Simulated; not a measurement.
A run of the program is set up as follows.

input.yaml

```yaml
crystal:
  lattice:
    - [3.834, 0.0, 0.0]
    - [0.0, 3.834, 0.0]
    - [0.0, 0.0, 3.834]
  atoms:
    - { symbol: Tl, position: [0.0, 0.0, 0.0] }
    - { symbol: Cl, position: [0.5, 0.5, 0.5] }
kpoints:
  mp_grid: { grid: [7, 7, 7] }
scf:
  occupations: { method: tetrahedron }
hamiltonian:
  xc: pbe
  dispersion: d3bj
  pseudopotentials: { kind: all_electron, lapw: { basis_error: 0.001 } }
output:
  forces: true
  stress: true
relax:
  f_tol: 0.02
  max_steps: 60
  cell: {}
```

Potentials or basis: all-electron LAPW, scalar-relativistic.

Command:

```bash
$ dft run input.yaml --threads 1 --pin off --max-ram 3072MiB --backend cpu --events-out ev --progress --plain --runs-dir out
```

Predict the band gap on the k mesh.

2.62 eV, direct.

Predict the relaxed volume.

30.06 Å³/atom.

Final structure:
```xyz
2
Lattice="3.9176 0.0000 0.0000 0.0000 3.9176 0.0000 0.0000 0.0000 3.9176" Properties=species:S:1:pos:R:3 pbc="T T T"
Tl    0.0000    0.0000    0.0000
Cl    1.9588    1.9588    1.9588
```

Caveat: spin-orbit coupling is left out, which as a rule narrows the gap of such compounds by several tenths of an eV; an odd mesh through Γ misses points on the zone boundary, where band edges often lie; with tetrahedron occupations forces and stress needn't match the slope of the energy. Zero-point motion and thermal expansion aren't in these numbers.

Run time: the PBE+D3(BJ) cell relaxation behind this (2 atoms in its input) needed 20 s of wall time on one thread of Arm Neoverse V2, with a peak memory of 0.27 GiB. The host was shared with other jobs. The program was a development build.
